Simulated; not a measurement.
# TlBiTe2: properties at the relaxed cell, part 2 of 2

The task, for TlBiTe2: see whether it has a gap, which orbitals make up the states near it and how charge is shared, locate the band edges and the effective masses, compare with the cell as listed and compute the optical spectrum.

DFT PBE, scalar-relativistic, plane waves, PAW. Earlier steps stand in the parts before.

### 6 The listed cell with its atoms relaxed

The COD entry's cell or inner coordinates are ideal or old and differ from later refinements, so a difference from it is no clean test against experiment.

Input file input.yaml:

```yaml
crystal:
  lattice:
    - [2.2633326792, 1.3067357316, 7.7058812461]
    - [-2.2633326792, 1.3067357316, 7.7058812461]
    - [0.0, -2.6134714632, 7.7058812461]
  atoms:
    - { symbol: Tl, position: [0.0, 0.0, 0.0] }
    - { symbol: Bi, position: [0.5, 0.5, 0.5] }
    - { symbol: Te, position: [0.75, 0.75, 0.75] }
    - { symbol: Te, position: [0.25, 0.25, 0.25] }
basis:
  ecutwfc: 420
kpoints:
  mp_grid: { grid: [9, 9, 9] }
hamiltonian:
  xc: pbe
scf:
  occupations: { method: gaussian, width: 0.02 }
output:
  forces: true
  stress: true
  eigenvalues: true
  write_density: true
  write_potential: true
  elf: true
  volumetric_format: npy
relax:
  adjacent_minimum: "off"
  f_tol: 0.01
  max_steps: 40
```

On the command line:

```console
dft run input.yaml --threads 1 --pin off --max-ram 2560MiB --backend cpu --events-out ev --progress --plain --runs-dir out
```

The log of the run, cut to the lines that bear on the results:

```text
[...]
relax step   4: F+E_penalty+E_count = -37801.82035174 eV  Δ(F+E_penalty+E_count) = -1.246e-7 eV  max|allowed force component| = 8.006e-3 eV/Å  Δτ_max = 0.0000 Å  (3 SCF iters, accepted)
SCF converged after 3 iterations
Free energy (F): -37801.820352 eV
[...]
E sigma→0 (E₀):  -37801.820352 eV
Fermi energy:    8.822709 eV
[...]
--- Forces (eV/Å), atoms counted from 1 ---
  atom   1  Tl     0.00000000     0.00000000    -0.00000000
  atom   2  Bi    -0.00000000     0.00000000    -0.00000000
  atom   3  Te     0.00000000     0.00000000     0.00800555
  atom   4  Te     0.00000000    -0.00000000    -0.00800555
[...]
--- Stress (GPa, compression-positive) ---
        1.861256       0.000000       0.000000
        0.000000       1.861256      -0.000000
       -0.000000      -0.000000       2.058774
  P = ⅓ Tr σ = 1.9271 GPa (19.271 kbar)
--- Band table (eV; the first three rows and the last of 85) ---
[...]
--- Relaxed structure (4 steps of the walk, 4 accepted, 0 SCFs on fresh bases) ---
  F+E_penalty+E_count = -37801.82035174 eV   max|allowed force component| = 8.006e-3 eV/Å
  atoms:
    - { symbol: Tl, position: [-1.500778795291162e-19, -1.5007787952911623e-19, -1.5007787952911596e-19] }
    - { symbol: Bi, position: [0.49999999999999994, 0.49999999999999994, 0.49999999999999994] }
    - { symbol: Te, position: [0.7570090971551133, 0.7570090971551133, 0.7570090971551133] }
    - { symbol: Te, position: [0.24299090284488659, 0.24299090284488659, 0.24299090284488659] }
```

It took 1.8 min on 1 thread of Intel Xeon Platinum 8259CL at 2.50GHz (Skylake/Cascade Lake), shared host; peak memory 0.7 GiB.

The maps below are laid out on this run's own conventional cell (a, b, c = 4.527, 4.527, 23.118 Å).

Density in a lattice plane of the grid's cell (edges 4.53 and 23.12 Å, at 0.000 of the third edge), which holds Tl and Bi and Te.

Values in e/Å³, 12 rows by 6 columns:
```
 0.04  0.05  0.15  0.26  0.15  0.05
 0.08  0.08  0.13  0.22  0.13  0.08
15.18  1.67  0.15  0.04  0.15  1.66
 0.03  0.04  0.10  0.20  0.10  0.04
 0.04  0.06  0.15  0.24  0.15  0.06
 8.15  2.24  0.13  0.06  0.13  2.24
 0.04  0.06  0.15  0.24  0.15  0.06
 0.03  0.04  0.10  0.20  0.10  0.04
15.18  1.66  0.15  0.04  0.15  1.67
 0.08  0.08  0.13  0.22  0.13  0.08
 0.04  0.05  0.15  0.26  0.15  0.05
 9.08  1.86  0.11  0.03  0.11  1.86
```
Columns run along the first of these edges and rows up along the second, over one cell in 6 and 12 even steps from the bottom left corner. Atoms in the plane (fractional): Tl at (0.00, 0.00), Bi at (0.00, 0.50), Te at (0.00, 0.76), Te at (0.00, 0.24).

ELF in the same plane.

Ten even steps from '0' (0.02) to '9' (0.69):
```
533733
017971
003430
784348
057075
971317
002320
016861
546864
553035
546864
016861
002320
971317
057075
784348
003430
017971
533733
252025
```
Columns run along the first of these edges and rows up along the second, over one cell in 6 and 20 even steps from the bottom left corner. Atoms in the plane (fractional): Tl at (0.00, 0.00), Bi at (0.00, 0.50), Te at (0.00, 0.76), Te at (0.00, 0.24).

Both are smooth fields of the valence electrons: close to the nuclei they are not physical.

Maxima of ELF outside the ion cores: 0.71 beside Te, off the lines to its neighbours, 1.4 Å from Te; 0.67 on the Te–Bi line, 1.3 Å from Te.

### 7 Dielectric function, independent particles

Input file input.yaml:

```yaml
crystal:
  lattice:
    - [2.2920419679, 1.3233110471, 7.983082479]
    - [-2.2920419679, 1.3233110471, 7.983082479]
    - [0.0, -2.6466220943, 7.983082479]
  atoms:
    - { symbol: Tl, position: [0.0, 0.0, 0.0] }
    - { symbol: Bi, position: [0.5, 0.5, 0.5] }
    - { symbol: Te, position: [0.759334521, 0.759334521, 0.759334521] }
    - { symbol: Te, position: [0.240665479, 0.240665479, 0.240665479] }
basis:
  ecutwfc: 420
kpoints:
  mp_grid: { grid: [9, 9, 9] }
hamiltonian:
  xc: pbe
scf:
  occupations: { method: gaussian, width: 0.02 }
  n_extra_bands: 16
output:
  forces: false
  stress: false
  eigenvalues: true
  optics: { e_range: [0, 14], sigma: 0.1, nscf_kmesh: { grid: [14, 14, 14] } }
checkpoint:
  read: start.run
  write: ck
  compress: false
  write_wavefunctions: false
  write_every: 100000
```

On the command line:

```console
dft run input.yaml --threads 1 --pin off --max-ram 2560MiB --backend cpu --events-out ev --progress --plain --runs-dir out
```

The log of the run:

```text
Warning: checkpoint.read: basis.xc_grid differs: saved 2, current 1 (points along each axis for each point of the dense box; where the key is left out runs that use forces, runs that use the stress, dielectric runs by a finite field, finite-displacement phonons, runs of phonons.displacement_patterns under a GGA or a meta-GGA, phonons by method: dfpt, dielectric runs by the response, runs on support functions, runs on PAW files under a meta-GGA or a hybrid on one, runs at kind: all_electron or under a hybrid on a GGA, runs under a text's formulas of a gradient, and runs on PAW files that evaluate rPW86 or Becke's exchange or LYP's correlation can take a finer level, which can go by the root key accuracy; a number is taken as typed: the saved number, typed, holds this deck to the state's level, where the deck is accepted there); the SCF iterates at this deck's level from the saved density; a trajectory continued from that state goes on on another energy surface; basis.xc_grid: 2, typed and accepted, keeps it on the saved one
Warning: RAYON_NUM_THREADS=1 ignored (pool sized by the plan → 1); use --threads N
basis.fft_grid_basis auto: the FFT boxes are laid along the combinations [[1, 0, -1], [0, 1, -1], [0, 0, 1]] of the cell's own vectors, 4.584, 4.584 and 8.410 Å long. The dense box has 32×32×60 points. Along the cell's own vectors, as sized, it would have 60×60×60, 3.52 times as many. Of the 12 symmetry operations that the crystal satisfies within crystal.symmetry.tolerance (time reversal apart; of a slab, those that keep its plane) the dense box along the cell's own vectors carries 12, and the one as laid loses 8 of those. basis.fft_grid_basis: typed keeps the cell's own vectors: state it where this run's energies or levels are differenced outside the engine with another run's, or held beside a run that keeps those vectors.
scf.n_extra_bands = 16 over 30 filled bands (N_el = 60.0): the run solves 46 bands
[... 10 set-up lines as earlier in the session ...]
Crystal: 4 atoms, lattice volume = 145.280 Å³
Basis set: ecut = 420 eV, 2823 PW (Γ), FFT grids on a1−a3, a2−a3, a3
Bands: 46, of which v1, the nominal top of the filled ones, is band 30 counted from 1 (29 counted from 0)
[... 2 set-up lines as earlier in the session ...]
k-points: 85 of 729
[... 7 set-up lines as earlier in the session ...]
Initial density: read from a saved state, or passed on in memory by an earlier SCF of this step, an earlier step, the calling program or the single point that the run made first
[... 2 set-up lines as earlier in the session ...]
iter 1 solved again at ethr=2.86e-7 eV; its pass at ethr=3.10e-3 eV (dr2=1.72e-4 eV) is discarded
SCF iter   1: F=—  HF=-37801.870098 eV  |F-HF|=—  |Δ(HF+E_count)|=         —  Δρ=5.76e-6  dr2=8.93e-8  ethr=2.86e-7  ⟨swp⟩=6.7  Hψ=32322  notcnv=0  defer=2
eigensolver tolerance schedule: the retry pair's looser diagonalisation over-reported the residual by 1922.78 of it (diagonalisation noise at 0.22 of the residual, at the tolerance the schedule requests for it); recorded, not acted on — ethr = c·dr2/N_el stays at c = 1.0e-1
preconditioner: auto → Resta (q_TF=auto, 2.354 Å⁻¹)  ε∞=2.6  [insulator: Δε(μ)=0.431 eV  Ē_g=13.436 eV  σ=0.020 eV  W_gap=1.00  n_scr=28 (ndim 8)  ℏωp=16.9 eV  f_vac=0.035  D(μ)=0.00/eV (n_scr^D=0)  ε∞_Penn≈2.6]
SCF iter   2: F=—  HF=-37801.870096 eV  |F-HF|=—  |Δ(HF+E_count)|=   2.60e-6  Δρ=3.31e-6  dr2=2.85e-8  ethr=1.49e-10  ⟨swp⟩=3.5  Hψ=9036  notcnv=0  defer=2
SCF iter   3: F=—  HF=-37801.870096 eV  |F-HF|=—  |Δ(HF+E_count)|=   5.20e-8  Δρ=1.46e-6  dr2=1.14e-8  ethr=4.75e-11  ⟨swp⟩=2.0  Hψ=4792  notcnv=0  defer=2
SCF iter   4: F=—  HF=-37801.870096 eV  |F-HF|=—  |Δ(HF+E_count)|=   9.24e-9  Δρ=4.04e-7  dr2=3.79e-10  ethr=1.90e-11  ⟨swp⟩=2.0  Hψ=4470  notcnv=0  defer=2
SCF iter   5: F=—  HF=-37801.870096 eV  |F-HF|=—  |Δ(HF+E_count)|=  5.02e-10  Δρ=1.66e-7  dr2=2.71e-11  ethr=1.00e-12  ⟨swp⟩=2.0  Hψ=4574  notcnv=0  defer=2
SCF iter   6: F=-37801.870096 eV  HF=-37801.870096 eV  |F-HF|=7.28e-12  |Δ(HF+E_count)|=  5.82e-11  Δρ=2.94e-8  dr2=2.13e-12  ethr=1.00e-12  ⟨swp⟩=5.9  Hψ=12244  notcnv=0
SCF 1 converged in 6 iterations: F = -37801.870096 eV  dr2 = 2.13e-12
NSCF: frozen V_eff on 288 k-points
Optics k sum: 0 of 288 k-points
[...]
```

Wall time 7.7 min (1 thread of Intel Xeon Platinum 8259CL at 2.50GHz (Skylake/Cascade Lake), shared host).

It was stopped at the time limit.

### 8 Outcome

The summary covers parts 1 to 2.

| quantity | value |
| --- | --- |
| gap | 0.43 eV |
| Bader charges | Tl +0.43, Bi +0.76, Te -0.59 e |
| gap over the zone | 0.42 eV, indirect |
| valence top, conduction bottom (fractional k) | (0.336, 0.336, 0.461), (0.000, 0.000, 0.000) |
| electron masses | 0.10 to 0.18 m0 along the directions sampled |
| listed cell | 46.9 meV/atom above the relaxed cell, 0.7 GPa, gap 0.32 eV |
| listed cell, atoms relaxed | 12.4 meV/atom above the relaxed cell, 1.9 GPa, gap 0.27 eV |

Of the projected weight, the top eV of the valence band is Te 5p (82 %), and the lowest eV of the conduction band Bi 6p (42 %) and Tl 6p (30 %). Bader charges of up to 0.8 e point to polar bonding. Held at the listed cell, the crystal is under 1.9 GPa and lies 12.4 meV/atom higher. Spin-orbit coupling is left out, which matters for the bands of Bi, Te, Tl.
